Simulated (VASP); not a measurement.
Crystal: VRu.

```
Ru V
1.0
     2.99000    0.00000    0.00000
     0.00000    2.99000    0.00000
     0.00000    0.00000    2.99000
Ru V
1 1
Direct
  0.00000 0.00000 0.00000
  0.50000 0.50000 0.50000
```

| Quantity | Value |
| --- | --- |
| Program | VASP 6.6.1 |
| Task | relaxation of cell and atoms |
| Functional | PBE |
| Potentials or basis | VASP PAW PBE potentials, release 64 (Ru_pv, V_sv) |
| Cutoff | 600 eV |
| k mesh | 7 × 7 × 7 |
| Occupations | fermi-dirac, width 0.05 eV |
| Spin | collinear spin, ferromagnetic start |
| Starting moments | [1.0, 2.0] μB |
| Hubbard terms | Ru d U = 2 eV, V d U = 2 eV |

At the start: pressure 9.6 GPa; volume 13.37 Å³/atom.

Where does the relaxation end?

Over 3 steps the energy falls by 16.2 meV/atom and the volume is 13.97 Å³/atom (+4.5 %); space group Pm-3m (No. 221, to 0.05 Å); moment 0.97 μB per cell.

The path:
```
step  energy change (eV)  largest force (eV/Å)  pressure (GPa)  volume (Å³)
   1              0.0000                0.0000            9.58        26.73
   2              0.0457                0.0000          -11.74        29.94
   3             -0.0325                0.0000           -0.10        27.94
```

Final structure:
```
CELL_PARAMETERS angstrom
3.03434 0.00000 0.00000
0.00000 3.03434 0.00000
0.00000 0.00000 3.03434
ATOMIC_POSITIONS crystal
Ru 0.00000 0.00000 0.00000
V 0.50000 0.50000 0.50000
```

Caveat: the U is typed as a test and isn't derived for this compound.

Timing: the PBE+U cell relaxation behind this (2 atoms in its input) took 78 s on one MPI rank of AMD EPYC 7R43 (Zen 3). Launch command: `mpirun -np 1 vasp_std > vasp.out`. The host was shared, so the time is rough.
